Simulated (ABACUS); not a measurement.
AgI:

```
I Ag
1.0
    -3.23650    0.00000    3.23650
     0.00000    3.23650    3.23650
    -3.23650    3.23650    0.00000
I Ag
1 1
Direct
  0.25000 0.25000 0.25000
  0.00000 0.00000 0.00000
```

Measurements of this composition are mostly on another form, of space group No. 229.

```yaml
Program: ABACUS 3.10.1
Task: relaxation of cell and atoms
Functional: HCTH407
Potentials_or_basis: SPMS ONCV 1.0 PBE
Cutoff: 1116 eV
Density_cutoff: 4463 eV
Basis: plane waves
k_mesh: 6 × 6 × 6
Occupations: fermi-dirac, width 0.05 eV
Spin: no spin polarisation
```

At the start: pressure 5.3 GPa; volume 33.90 Å³/atom.

Task: Where does the relaxation end?

Result: Over 5 steps the energy falls by 104.6 meV/atom and the volume is 41.90 Å³/atom (+23.6 %); space group F-43m (No. 216, to 0.05 Å).

Step by step:
```tsv
step	energy change (eV)	largest force (eV/Å)	pressure (GPa)	volume (Å³)
1	0.0000	0.0000	5.25	67.80
2	-0.1999	0.0000	0.78	79.75
3	-0.2080	0.0000	-0.24	85.24
4	-0.2090	0.0000	-0.10	84.34
5	-0.2092	0.0000	-0.02	83.80
```

Final structure:
```yaml
crystal:
  lattice:
    - [-3.47332, 0.00000, 3.47332]
    - [0.00000, 3.47332, 3.47332]
    - [-3.47332, 3.47332, 0.00000]
  atoms:
    - { symbol: I, position: [0.25000, 0.25000, 0.25000] }
    - { symbol: Ag, position: [0.00000, 0.00000, 0.00000] }
```

Caveat: the volume moved by over 15 %; the potentials were made for another functional, which shifts forces and pressure; the volume moved by +24 % from the deposited cell, more than functionals usually miss.

The HCTH407 cell relaxation behind this (2 atoms in its input) took 27 s on 4 MPI ranks of Intel Xeon Platinum 8488C (Sapphire Rapids). The command was `OMP_NUM_THREADS=1 mpirun -np 4 abacus > log`. The host was shared with other jobs.
